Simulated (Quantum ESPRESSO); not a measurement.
CdTe:

```xyz
4
Lattice="4.6333 0.0000 0.0000 -2.3166 4.0125 0.0000 0.0000 0.0000 7.6024" Properties=species:S:1:pos:R:3 pbc="T T T"
Te    2.3166    1.3375    6.6494
Te    0.0000    2.6750    2.8481
Cd    2.3166    1.3375    3.8040
Cd    0.0000    2.6750    0.0028
```

Measurements of this composition are mostly on another form, of space group No. 216.

| Property | Result |
| --- | --- |
| Program | Quantum ESPRESSO 7.5 |
| Task | phonons |
| Functional | PBEsol |
| Potentials or basis | GBRV 1.5 PBEsol |
| Cutoff | 612 eV |
| Density cutoff | 4898 eV |
| k mesh | 6 × 6 × 4, shifted |
| Occupations | fermi-dirac, width 0.05 eV |
| Spin | no spin polarisation |
| Mixing beta | 0.5 |
| Most SCF iterations | 120 |
| SCF threshold | 8e-10 Ry |

The cell and the atoms were relaxed first, to 34.37 Å³/atom (a = 4.592 Å, b = 4.592 Å, c = 7.529 Å, α = 90.00°, β = 90.00°, γ = 120.00°), and the response was taken there.

The first run showed a gap, so the response started from a second, tighter run with fixed occupations.

What is the highest optical frequency at the zone centre, leaving out the macroscopic field of polar modes?

145 cm⁻¹, a mode of symmetry B1 (silent).

Optical modes at Γ, degenerate ones joined, polar ones without the macroscopic field:
```
cm⁻¹  components  symmetry     active in  IR intensity, summed ((D/Å)²/amu)
  27           2        E2         Raman                               0.00
 107           1        B1        silent                               0.00
 143           1        A1  IR and Raman                               3.66
 144           2        E2         Raman                               0.00
 145           2        E1  IR and Raman                               7.47
 145           1        B1        silent                               0.00
```

Run time: the PBEsol phonon run behind this needed 37 min on one thread of Arm Neoverse V1. The host was shared, so the time is rough.
